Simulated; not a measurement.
Debugging a comparison of functionals at one structure of Ba3PbO, space group Pm-3m (unnamed code through its Python package).

The cells in order, each with its output:

```python
import dft
from ase import Atoms
import pandas as pd

atoms = Atoms(
    ['Ba', 'Ba', 'Ba', 'Pb', 'O'],
    scaled_positions=[
        [0.0, 0.5, 0.5],
        [0.5, 0.0, 0.5],
        [0.5, 0.5, 0.0],
        [0.0, 0.0, 0.0],
        [0.5, 0.5, 0.5],
    ],
    cell=[
        [5.459, 0.0, 0.0],
        [0.0, 5.459, 0.0],
        [0.0, 0.0, 5.459],
    ],
    pbc=True,
)
crystal = dft.Crystal.from_ase(atoms)
```

```python
crystal.resolved().sites[-1]
```

    Site(symbol='O', position=(0.5, 0.5, 0.5), moment=None, axis=None, held=None, saved=None)

```python
calc = (
    crystal.calculation()
    .kpoints(4, 4, 4)
    .basis(80)
    .occupations('Methfessel-Paxton', width=0.15)
    .scf(tolerance=1e-08, max_iterations=50)
    .pseudopotentials('paw')
    .forces()
    .stress()
)
```

```python
rows = []
for value in ['pbesol', 'lda', 'blyp']:
    r = calc.functional(value).run(threads=1, pin='off').report
    rows.append((value, r['free_energy_ev'] / len(r['lattice']['sites']), r['n_iterations'], sum(r['stress_gpa'][i][i] for i in range(3)) / 3, max(abs(f) for row in r['forces_ev_ang'] for f in row), r['n_kpoints']))

table = pd.DataFrame(rows, columns=['functional', 'F/atom (eV)', 'iterations', 'P (GPa)', 'max component (eV/A)', 'k-points'])
table.round(5)
```

    DeckWarning: basis.ecutwfc = 80 eV is below the records' recommended 420 eV, and the density's cutoff is lower with it unless basis.ecutrho_ratio is high enough to keep the records' density cutoff: compare with a run at a higher cutoff
    DeckWarning: output.stress: scf.convergence.dr2_threshold = 1e-8 eV is looser than the 5e-10 eV advised for a printed stress (1e-10 eV for each atom of the cell: 5). What an SCF threshold leaves in a stress goes as its square root, and in the free energy as the threshold itself, and one threshold admits the most on a [...]
      functional  F/atom (eV)  iterations  P (GPa)  max component (eV/A)  k-points
    0     pbesol  -5905.96497          13 -7.76242                   0.0        10
    1        lda  -5824.13200          11 -9.72117                   0.0        10
    2       blyp  -6006.83107          15 -3.62716                   0.0        10

The session ran to its end, but the result can't be trusted. Why?

The fault: the plane-wave cutoff is far below what the potentials need. The change:

```diff
--- before
+++ after
@@
     .kpoints(4, 4, 4)
-    .basis(80)
+    .basis(18 * dft.Ha)
     .occupations('Methfessel-Paxton', width=0.15)
```

Run as a notebook:

(earlier cells as before)

**Cell 3**
```python
calc = (
    crystal.calculation()
    .kpoints(4, 4, 4)
    .basis(18 * dft.Ha)
    .occupations('Methfessel-Paxton', width=0.15)
    .scf(tolerance=1e-08, max_iterations=50)
    .pseudopotentials('paw')
    .forces()
    .stress()
)
```

**Cell 4**
```python
rows = []
for value in ['pbesol', 'lda', 'blyp']:
    r = calc.functional(value).run(threads=1, pin='off').report
    rows.append((value, r['free_energy_ev'] / len(r['lattice']['sites']), r['n_iterations'], sum(r['stress_gpa'][i][i] for i in range(3)) / 3, max(abs(f) for row in r['forces_ev_ang'] for f in row), r['n_kpoints']))

table = pd.DataFrame(rows, columns=['functional', 'F/atom (eV)', 'iterations', 'P (GPa)', 'max component (eV/A)', 'k-points'])
table.round(5)
```
Output:
```text
DeckWarning: output.stress: scf.convergence.dr2_threshold = 1e-8 eV is looser than the 5e-10 eV advised for a printed stress (1e-10 eV for each atom of the cell: 5). What an SCF threshold leaves in a stress goes as its square root, and in the free energy as the threshold itself, and one threshold admits the most on a small cell: of the crystals measured, under no hybrid functional and no lock of [...]
  functional  F/atom (eV)  iterations  P (GPa)  max component (eV/A)  k-points
0     pbesol  -5981.65841           7 -0.98661                   0.0        10
1        lda  -5900.25029           7 -2.45140                   0.0        10
2       blyp  -6082.70722           8  3.21057                   0.0        10
```

Notes:
- Cold and Methfessel-Paxton smearing aren't meant for a gap as narrow as their width.
- Forces vanish by symmetry here and test nothing.
- Pressure is positive in compression.
- Spin-orbit coupling, which matters for elements this heavy, is left out.
- The structure is a deposited one; some such entries were measured under pressure or heat, so a shift against it needn't be the functional's error alone.
- Warnings are shown shortened and without file and line.
- Total energies of different functionals can't be compared; pressures, moments and gaps at this one structure can.
- It ran for 17 s on 1 thread of Arm Neoverse V1, with other jobs on the host, peak memory 0.56 GiB.

(Lines on the test bed's own set-up are left out of the output.)
